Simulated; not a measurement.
Computed with DFT PBE, scalar-relativistic, plane waves, PAW. Settings: cutoff 420 eV, Γ-centred meshes spaced at most about 0.3 Å⁻¹, and about 0.25 Å⁻¹ or finer for metals (2π included), Gaussian smearing. Spin is collinear.

Each guess is relaxed in cell and atoms at zero pressure, on a coarse mesh first where it starts far from rest and then on a converged one. The steps can't lower the symmetry of the start, but it can rise. Energies are static (0 K, no zero-point motion).

Two unrelaxed guesses for MoPbO₄:

A. (collinear spin from parallel moments)

```yaml
crystal:
  lattice:
    - [3.42733, 0.00000, 0.00000]
    - [-1.71367, 2.96816, 0.00000]
    - [0.00000, 0.00000, 7.32692]
  atoms:
    - { symbol: Mo, position: [0.00000, 0.00000, 0.00000] }
    - { symbol: Pb, position: [0.00000, 0.00000, 0.50000] }
    - { symbol: O, position: [0.33333, 0.66667, 0.74077] }
    - { symbol: O, position: [0.33333, 0.66667, 0.25923] }
    - { symbol: O, position: [0.66667, 0.33333, 0.74077] }
    - { symbol: O, position: [0.66667, 0.33333, 0.25923] }
```

B. (collinear spin from parallel moments)

```yaml
crystal:
  lattice:
    - [0.00000, 3.43260, 3.43260]
    - [3.43260, 0.00000, 3.43260]
    - [3.43260, 3.43260, 0.00000]
  atoms:
    - { symbol: Mo, position: [0.75000, 0.75000, 0.75000] }
    - { symbol: Pb, position: [0.50000, 0.50000, 0.50000] }
    - { symbol: O, position: [0.12652, 0.62045, 0.12652] }
    - { symbol: O, position: [0.12652, 0.12652, 0.62045] }
    - { symbol: O, position: [0.12652, 0.12652, 0.12652] }
    - { symbol: O, position: [0.62045, 0.12652, 0.12652] }
```

Problem. Where do they end, and which end is lower?

Solution. A ends lower, by 1.08 eV/atom. A: P6/mmm at 12.4 Å³/atom → P6/mmm at 11.3 Å³/atom; B: F-43m at 13.5 Å³/atom → F-43m at 11.8 Å³/atom. Counting O atoms around Mo and Pb (those within 1.25 times the shortest such distance or 1.15 times the sum of covalent radii; the shortest distance is added where it is long for a bond), the end of A has Mo 12, Pb 12 from 2.8 Å and the end of B has Mo 12 from 2.7 Å, Pb 12 from 2.7 Å. End of A. Conventional cell: a = 3.604 Å, c = 6.035 Å. Around Mo lie 12 O at 2.37 Å and 2 Pb at 3.02 Å; around Pb lie 12 O at 2.80 Å and 2 Mo at 3.02 Å; around O lie 3 O at 2.08 Å, 1 O at 2.29 Å, 3 Mo at 2.37 Å and 3 Pb at 2.80 Å. End of B. Conventional cell: a = 6.575 Å. Mo has 12 O at 2.72 Å and 4 Pb at 2.85 Å; Pb has 12 O at 2.73 Å and 4 Mo at 2.85 Å; around O lie 6 O at 2.30–2.34 Å, 3 Mo at 2.72 Å and 3 Pb at 2.73 Å.

Ends held by symmetry can be saddle points. Neither end is the lowest form computed: that has the scheelite type, space group I4_1/a (No. 88), is reached from a cell as deposited in COD and lies 1.78 eV/atom below the better end. These runs have no spin–orbit coupling, which can matter for Pb. The magnetic state reached may not be the lowest. Some candidate types were left out of the draw beforehand, so a known form may be missing.
